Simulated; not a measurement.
The system is TiC.

```xyz
2
Lattice="0.0000 2.1657 2.1657 2.1657 0.0000 2.1657 2.1657 2.1657 0.0000" Properties=species:S:1:pos:R:3 pbc="T T T"
Ti    0.0000    0.0000    0.0000
C     2.1657    2.1657    2.1657
```

The cell is a database's computed one.

Base run:

- Program: an electronic-structure code
- Functional: PBEsol
- Potentials or basis: all-electron LAPW, scalar-relativistic
- Cutoff: 312 eV (chosen from the basis error)
- Basis error allowed: 0.001 eV/atom
- k mesh: 11 × 11 × 11
- Occupations: fermi-dirac, width 0.05 eV
- Spin: no spin polarisation

Its results: pressure -6.7 GPa.

After a change of settings the same cell gave: pressure -0.7 GPa. Which change was it?
A. potentials or basis from all-electron LAPW, scalar-relativistic to all-electron PAW datasets made for the crystal
B. k mesh from 11 × 11 × 11 to 7 × 7 × 7; occupations from fermi-dirac, width 0.05 eV to fermi-dirac, width 0.03 eV
C. functional from PBEsol to r2SCAN

C.

The runs don't all hold the same shells in valence.

Cost: 4 timed runs behind this (inputs of 2 atoms) needed 3.9 to 14 s of wall time each, on one thread of Arm Neoverse V1. Among them: PBEsol single point (2 runs), 3.9 to 7.8 s each; r2SCAN band structure, 14 s. This isn't a like-for-like benchmark. The hosts were shared, and the program was a development build.
